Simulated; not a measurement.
**YbSn2Pd: Sn vacancy**

Computed with a plane-wave PAW code (scalar-relativistic, PAW set soft_2): PBEsol, no spin polarisation, 420 eV cutoff, k-mesh 3×3×2 shifted by half a step.

The relaxed host crystal (no gap at this level of theory):

```
Yb Sn Pd
1.0
     2.20464   -5.51492    0.00000
     2.20464    5.51492    0.00000
     0.00000    0.00000    7.25248
Yb Sn Pd
2 4 2
Direct
  0.57302 0.42698 0.75000
  0.42698 0.57302 0.25000
  0.86215 0.13785 0.54086
  0.13785 0.86215 0.04086
  0.13785 0.86215 0.45914
  0.86215 0.13785 0.95914
  0.30253 0.69747 0.75000
  0.69747 0.30253 0.25000
```

Supercell of 32 atoms, rows of the matrix [[1,1,-1],[1,1,1],[1,-1,0]] times the cell vectors; Sn vacancy at (0.862, 0.138, 0.541) in fractions of the cell above. Atoms are relaxed at the host's cell, from a start shaken by 0.03 Å near the defect.

Distances from the empty Sn site (Å), by shell of the perfect crystal:

| shell | perfect crystal | relaxed, charge 0 |
| --- | --- | --- |
| 3 Pd | 2.76 (2.76 to 2.78) | 2.87 |
| 1 Sn | 3.03 | 2.82 |
| 1 Sn | 3.10 | 3.01 |
| 2 Yb | 3.13 | 3.05 |

```csv
charge,gap of the cell on the mesh (eV)
0,0.00
```

Formation energy of the neutral defect: 1.29 eV, taking atoms from and to the elements' standard states (no corrections for gases), so it belongs to those chemical potentials alone.

Caveats: 4f shell without a U, which puts 4f levels too near the Fermi level; small supercell, so energies and levels can be off by tenths of an eV; one random start near the defect, so other minima are possible.

Wall times, where recorded: PBEsol single point (32 atoms), 6 s; PBEsol cell relaxation (8 atoms), 23 s; PBEsol relaxation (31 atoms), 2 min. They ran on 8 threads of AMD EPYC 9R45 (Zen 5). Launch command: `dft run input.yaml --threads 8 --pin off --max-ram 14336MiB --backend cpu --events-out ev --progress --plain --runs-dir out`. Each time covers all that its run computed. The machines were shared, and the program was a development build.
